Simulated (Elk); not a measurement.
Band table of a virtual crystal with nuclear charges 72.00, 27.10

```
cell (Å)
  3.1640 0.0000 0.0000
  0.0000 3.1640 0.0000
  0.0000 0.0000 3.1640
atom  nuclear charge  fractional position
  1  72.00  0.5000 0.5000 0.5000
  2  27.10  0.0000 0.0000 0.0000
```

The cell is entry 1525530 of the Crystallography Open Database, unrelaxed.

Computed with Elk 11.2.3 (with local patches); functional PBE, scalar-relativistic. Settings: a Γ-centred 10×10×10 k mesh, Fermi–Dirac smearing of 0.054 eV, R·Kmax = 7.5, lmax = 8, sphere radii Hf 2.64, Z=27.10 2.27 bohr, spin-polarised from start moments Co2 up. Methods: all-electron APW+lo with Dirac cores.

This run: nuclear charge of Co moved to 27.1.

Fractional nuclear charges stand for the mean of neighbouring elements (virtual-crystal approximation).

Other magnetic orders may lie lower. Spin–orbit coupling is left out of the bands (the Dirac cores keep it), which matters for the heavy atoms. Elk's basis wasn't converged run by run.

Path points, in fractions of the reciprocal vectors: Γ (0.000, 0.000, 0.000), X (0.000, 0.500, 0.000), M (0.500, 0.500, 0.000), R (0.500, 0.500, 0.500). The distance column jumps between branches of the path. Levels in eV from the Fermi level, spin up; bands 8 to 26, counted from the lowest band of the run. The gap is zero.

```
# k(1/Å) point b8 b9 b10 b11 b12 b13 b14 b15 b16 b17 b18 b19 b20 b21 b22 b23 b24 b25 b26
0.000 Γ -11.91 -11.91 -11.91 -11.90 -11.90 -11.90 -11.89 -8.22 -3.98 -3.98 -1.71 -1.71 -1.71 0.79 0.79 5.25 5.25 5.25 7.75
0.199 - -11.91 -11.91 -11.91 -11.90 -11.90 -11.90 -11.89 -8.01 -3.89 -3.87 -1.72 -1.71 -1.68 0.70 0.83 4.48 4.48 5.21 7.11
0.397 - -11.92 -11.92 -11.91 -11.91 -11.89 -11.89 -11.89 -7.41 -3.64 -3.62 -1.73 -1.73 -1.61 0.43 0.80 3.30 3.30 5.11 6.05
0.596 - -11.93 -11.93 -11.91 -11.91 -11.89 -11.89 -11.89 -6.50 -3.39 -3.27 -1.75 -1.75 -1.51 0.02 0.35 2.32 2.32 4.99 5.71
0.794 - -11.94 -11.93 -11.91 -11.91 -11.90 -11.88 -11.88 -5.44 -3.47 -2.87 -1.75 -1.75 -1.44 -0.41 -0.37 1.67 1.67 4.88 6.29
0.993 X -11.95 -11.93 -11.91 -11.91 -11.90 -11.88 -11.88 -4.69 -3.83 -2.67 -1.76 -1.75 -1.41 -0.71 -0.62 1.45 1.45 4.84 6.78
1.192 - -11.94 -11.93 -11.91 -11.90 -11.90 -11.88 -11.87 -4.53 -3.85 -2.67 -1.83 -1.83 -1.56 -0.78 -0.29 1.51 1.72 4.74 6.80
1.390 - -11.94 -11.92 -11.92 -11.90 -11.90 -11.88 -11.87 -4.22 -4.04 -2.52 -2.02 -1.90 -1.70 -0.91 0.43 1.55 2.38 4.50 6.81
1.589 - -11.94 -11.93 -11.91 -11.90 -11.89 -11.89 -11.87 -4.38 -4.04 -2.26 -2.22 -2.07 -1.04 -0.97 1.20 1.35 3.15 4.27 6.73
1.787 - -11.94 -11.93 -11.90 -11.90 -11.90 -11.88 -11.87 -4.68 -4.02 -2.45 -2.45 -1.54 -0.95 -0.03 0.93 1.60 3.80 4.11 6.63
1.986 M -11.93 -11.93 -11.90 -11.90 -11.90 -11.88 -11.87 -4.79 -4.02 -2.53 -2.52 -1.31 -0.83 0.65 0.65 1.47 4.07 4.07 6.66
2.220 - -11.94 -11.93 -11.90 -11.90 -11.90 -11.88 -11.88 -4.67 -4.00 -2.47 -2.38 -1.58 -1.15 0.14 0.75 1.68 3.74 4.11 6.59
2.454 - -11.93 -11.93 -11.91 -11.90 -11.90 -11.89 -11.88 -4.92 -3.72 -2.31 -2.17 -2.00 -1.79 -0.05 0.87 1.44 3.10 4.26 6.63
2.688 - -11.93 -11.92 -11.91 -11.90 -11.90 -11.89 -11.89 -5.96 -3.42 -2.84 -2.09 -1.92 -1.62 0.31 0.89 1.23 2.78 4.50 6.92
2.922 - -11.92 -11.91 -11.91 -11.90 -11.90 -11.89 -11.89 -7.11 -3.57 -3.43 -1.89 -1.80 -1.52 0.58 0.85 2.29 3.22 4.82 7.34
3.156 - -11.91 -11.91 -11.91 -11.90 -11.90 -11.90 -11.89 -7.93 -3.85 -3.83 -1.76 -1.72 -1.64 0.72 0.81 4.12 4.34 5.12 7.65
3.390 Γ -11.91 -11.91 -11.91 -11.90 -11.90 -11.90 -11.89 -8.22 -3.98 -3.98 -1.71 -1.71 -1.71 0.79 0.79 5.25 5.25 5.25 7.75
3.636 - -11.91 -11.91 -11.91 -11.90 -11.90 -11.90 -11.89 -7.90 -3.83 -3.83 -1.75 -1.75 -1.62 0.77 0.77 3.92 4.70 4.70 8.20
3.881 - -11.91 -11.91 -11.91 -11.90 -11.90 -11.90 -11.89 -6.99 -3.45 -3.45 -1.89 -1.89 -1.56 0.77 0.77 2.28 3.60 3.60 9.06
4.127 - -11.91 -11.91 -11.91 -11.91 -11.91 -11.90 -11.90 -5.68 -2.98 -2.98 -2.12 -2.12 -2.03 0.82 0.82 1.90 2.67 2.67 9.68
4.373 - -11.91 -11.91 -11.91 -11.91 -11.90 -11.90 -11.89 -4.24 -2.70 -2.65 -2.65 -2.29 -2.29 0.33 0.33 2.75 2.84 2.84 9.33
4.618 - -11.92 -11.92 -11.91 -11.91 -11.89 -11.89 -11.88 -3.27 -2.74 -2.62 -2.62 -2.22 -2.22 -0.48 -0.48 3.98 3.99 4.28 7.32
4.864 - -11.92 -11.92 -11.92 -11.92 -11.88 -11.88 -11.88 -2.89 -2.58 -2.58 -2.25 -2.20 -2.20 -1.07 -1.07 5.22 5.54 5.54 6.43
5.110 R -11.92 -11.92 -11.92 -11.91 -11.88 -11.88 -11.88 -2.48 -2.48 -2.48 -2.29 -2.29 -2.29 -1.27 -1.27 4.54 6.87 6.87 7.86
5.344 - -11.92 -11.92 -11.92 -11.91 -11.88 -11.88 -11.88 -2.89 -2.64 -2.58 -2.31 -2.15 -2.06 -1.21 -1.04 5.18 5.31 5.72 7.41
5.578 - -11.92 -11.91 -11.91 -11.91 -11.89 -11.89 -11.88 -3.41 -2.86 -2.72 -2.33 -2.11 -1.77 -1.09 -0.48 3.58 4.21 6.11 7.12
5.812 - -11.93 -11.91 -11.91 -11.91 -11.91 -11.89 -11.88 -3.74 -3.24 -2.78 -2.31 -2.09 -1.70 -0.98 0.18 2.06 3.71 4.81 7.28
6.046 - -11.94 -11.92 -11.91 -11.91 -11.90 -11.88 -11.88 -3.88 -3.84 -2.76 -2.19 -1.93 -1.76 -0.88 0.79 0.82 3.35 4.14 6.99
6.280 - -11.94 -11.93 -11.91 -11.91 -11.90 -11.88 -11.88 -4.46 -3.84 -2.70 -1.95 -1.76 -1.62 -0.79 -0.17 1.28 2.06 4.67 6.82
6.514 X -11.95 -11.93 -11.91 -11.91 -11.90 -11.88 -11.88 -4.69 -3.83 -2.67 -1.76 -1.75 -1.41 -0.71 -0.62 1.45 1.45 4.84 6.78
7.918 R -11.92 -11.92 -11.92 -11.91 -11.88 -11.88 -11.88 -2.48 -2.48 -2.48 -2.29 -2.29 -2.29 -1.27 -1.27 4.54 6.87 6.87 7.86
8.166 - -11.92 -11.92 -11.92 -11.91 -11.88 -11.88 -11.88 -3.05 -2.59 -2.59 -2.50 -1.90 -1.90 -1.28 -1.06 4.73 5.27 6.84 7.35
8.415 - -11.93 -11.92 -11.91 -11.90 -11.89 -11.89 -11.88 -3.93 -3.07 -2.60 -2.60 -1.29 -1.06 -1.06 -0.88 2.79 6.17 6.17 6.76
8.663 - -11.93 -11.93 -11.91 -11.90 -11.89 -11.88 -11.88 -4.56 -3.73 -2.55 -2.55 -1.30 -0.83 0.01 0.01 1.77 4.81 4.81 6.69
8.911 M -11.93 -11.93 -11.90 -11.90 -11.90 -11.88 -11.87 -4.79 -4.02 -2.53 -2.52 -1.31 -0.83 0.65 0.65 1.47 4.07 4.07 6.66
```

The Elk run behind this (2 atoms in its input) took 4.7 min of wall time on one thread of Arm Neoverse N1. The command was `OMP_NUM_THREADS=1 elk`. The host was shared with other jobs, which can slow a run.
